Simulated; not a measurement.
## LiBr: what symmetry allows forces and stress to be

```
CELL_PARAMETERS angstrom
3.97072 0.00000 0.00000
-1.98536 3.43874 0.00000
0.00000 0.00000 7.02220
ATOMIC_POSITIONS crystal
Li 0.66667 0.33333 0.88851
Li 0.33333 0.66667 0.37949
Br 0.66667 0.33333 0.48477
Br 0.33333 0.66667 0.99723
```

Level of theory: DFT PBEsol, scalar-relativistic, plane waves, PAW.

Settings: cutoff 420 eV, Γ-centred mesh 6×6×4 on the computed 4-atom cell, Gaussian smearing of 0.02 eV; no spin polarisation.

This distorted cell has space group P3m1, with 6 operations.

Question: Without a calculation: in which directions can each atom feel a force?

Answer: A force must be left unchanged by every operation that keeps its atom in place, so it lies in the space that those operations leave fixed. Atoms that the group maps onto each other feel forces of one size.
```
atom site symmetry operations at the site equivalent to atom allowed force (Cartesian)
 Li1            3m.                       6                   1   along (0.00, 0.00, 1.00)
 Li2            3m.                       6                   2   along (0.00, 0.00, 1.00)
 Br3            3m.                       6                   3   along (0.00, 0.00, 1.00)
 Br4            3m.                       6                   4   along (0.00, 0.00, 1.00)
```

That leaves 4 independent force components of 12, tied by 1 condition that the forces sum to zero, so 3 remain. A relaxation in this cell that keeps the symmetry moves the atoms in these directions alone.

Question: And the stress tensor?

Answer: It must be invariant under the point group, which leaves 2 independent components: yz, xz, xy vanish; xx = yy.

Question: Do the computed values obey this?

Answer: Yes. Forces (eV/Å):
```
Li1  0.000  0.000 -0.332
Li2  0.000  0.000 -0.276
Br3  0.000  0.000  0.393
Br4  0.000  0.000  0.215
```

Stress (GPa, compression positive, xx yy zz yz xz xy): 2.55 2.55 -1.40 0.00 0.00 0.00. The program imposes the same operations on density, forces and stress, so this confirms the analysis and is no independent test of the calculation.

This wurtzite form isn't the usual stable structure of the compound.

Time and hardware: the PBEsol single point behind this (4 atoms in its input) took 5.4 s of wall time on one thread (processor not recorded). Command: `dft run input.yaml --threads 1 --pin off --max-ram 1331MiB --backend cpu --events-out ev --progress --plain --runs-dir out`. The program was a development build.
